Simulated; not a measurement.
**SrGaSnH: ab initio molecular dynamics**

The calculation used DFT PBEsol, scalar-relativistic, plane waves, PAW. The runs took a 420 eV cutoff, a shifted (0.5, 0.5, 0.5 steps) 2×2×2 mesh and Fermi–Dirac smearing (0.22 eV). The mesh is coarse. No spin polarisation.

16 atoms, starting at 1.10 times the perfect crystal's volume (space group P3m1, the cell as given, not relaxed at this level); Langevin thermostat at 2600 K (friction 0.005 fs⁻¹), fixed cell; 25 steps of 0.25 fs. The run is short and not equilibrated.

First frame:

```xyz
16
Lattice="4.6276 0.0000 -5.3588 4.6276 0.0000 5.3588 0.0000 -8.0153 0.0000" Properties=species:S:1:pos:R:3 pbc="T T T"
Sr    4.6276    0.0000    0.0000
Sr    2.3138   -4.0076    0.0000
Sr    0.0000    0.0000    0.0000
Sr    6.9414   -4.0076    0.0000
Ga    4.6276   -2.6718    3.2185
Ga    6.9414   -6.6794   -2.1403
Ga    4.6276   -2.6718   -2.1403
Ga    2.3138   -6.6794   -2.1403
Sn    2.3138   -1.3359    2.4227
Sn    4.6276   -5.3435   -2.9361
Sn    6.9414   -1.3359    2.4227
Sn    4.6276   -5.3435    2.4227
H     4.6276   -2.6718    5.0190
H     6.9414   -6.6794   -0.3397
H     4.6276   -2.6718   -0.3397
H     2.3138   -6.6794   -0.3397
```

```
Mean temperature over the second half                                                                                                                                                                                                                                                    : 2241 K
Mean pressure over the second half (kinetic part included)                                                                                                                                                                                                                               : -2.9 GPa
Mean potential energy above the perfect crystal (as given, at volume ratio 1; besides heat the difference comes from the volume, 10 % larger, and the crystal's own forces of up to 0.11 eV/Å and pressure of -2.3 GPa; its own run had another smearing, without effect beside its gap) : 101 meV/atom
Mean-square drift of Ga from first to last step (mean shift of all atoms removed)                                                                                                                                                                                                        : 0.01 Å²
Mean-square drift of H from first to last step (mean shift of all atoms removed)                                                                                                                                                                                                         : 0.06 Å²
Mean-square drift of Sn from first to last step (mean shift of all atoms removed)                                                                                                                                                                                                        : 0.00 Å²
Mean-square drift of Sr from first to last step (mean shift of all atoms removed)                                                                                                                                                                                                        : 0.00 Å²
```

Pair distribution functions g(r), second half of the run, up to half the cell's height:

| r (Å) | Ga-H | Ga-Sn | Ga-Sr | H-Sn |
| --- | --- | --- | --- | --- |
| 1.25 | 0.0 | 0.0 | 0.0 | 0.0 |
| 1.35 | 9.2 | 0.0 | 0.0 | 0.0 |
| 1.45 | 1.4 | 0.0 | 0.0 | 0.0 |
| 1.55 | 0.0 | 0.0 | 0.0 | 0.0 |
| 1.65 | 5.0 | 0.0 | 0.0 | 0.0 |
| 1.75 | 8.4 | 0.0 | 0.0 | 0.0 |
| 1.85 | 0.0 | 0.0 | 0.0 | 0.0 |
| 1.95 | 2.8 | 0.0 | 0.0 | 0.0 |
| 2.05 | 2.2 | 0.0 | 0.0 | 0.0 |
| 2.15 | 0.0 | 0.0 | 0.0 | 0.0 |
| 2.25 | 0.0 | 0.0 | 0.0 | 0.0 |
| 2.35 | 0.0 | 0.0 | 0.0 | 0.0 |
| 2.45 | 0.0 | 0.0 | 0.0 | 0.0 |
| 2.55 | 0.0 | 0.0 | 0.0 | 0.0 |
| 2.65 | 0.0 | 0.9 | 0.0 | 0.0 |
| 2.75 | 0.0 | 11.9 | 0.0 | 0.0 |
| 2.85 | 0.0 | 17.4 | 0.0 | 0.0 |
| 2.95 | 0.0 | 0.0 | 0.0 | 0.0 |
| 3.05 | 0.0 | 0.0 | 0.0 | 0.0 |
| 3.15 | 0.0 | 0.0 | 0.0 | 0.0 |
| 3.25 | 0.0 | 0.0 | 0.0 | 0.0 |
| 3.35 | 1.1 | 0.0 | 3.4 | 0.4 |
| 3.45 | 0.6 | 0.0 | 15.7 | 1.7 |

Along the run (potential energy from its first value; pressure with the kinetic part):

```csv
t (fs),T (K),ΔE_pot (meV/atom),P (GPa)
0.00,2438,0.0,-3.8
0.25,2485,-0.2,-3.7
0.50,2541,-0.1,-3.7
0.75,2540,0.3,-3.6
1.00,2584,1.2,-3.6
1.25,2584,2.5,-3.5
1.50,2606,4.3,-3.5
1.75,2625,6.7,-3.4
2.00,2599,9.5,-3.4
2.25,2634,12.9,-3.3
2.50,2652,16.9,-3.2
2.75,2571,21.4,-3.1
3.00,2515,26.3,-3.1
3.25,2438,31.4,-3.1
3.50,2421,36.7,-3.0
3.75,2380,41.9,-2.9
4.00,2303,46.8,-2.9
4.25,2304,51.2,-2.9
4.50,2248,54.8,-2.8
4.75,2187,57.3,-2.9
5.00,2134,58.5,-2.9
5.25,2183,58.6,-2.8
5.50,2185,57.7,-2.9
5.75,2142,56.0,-2.9
6.00,2079,53.6,-3.0
6.25,2125,50.5,-3.0
```

Wall-clock times with 16 atoms in the input: PBEsol single point, 5.8 s; PBEsol dynamics run, 1.7 min. They ran on 4 threads (processor not recorded). Launch command: `dft run input.yaml --threads 4 --pin off --max-ram 5120MiB --backend cpu --events-out ev --progress --plain --runs-dir out`. Each time covers all that its run computed. The program was a development build.
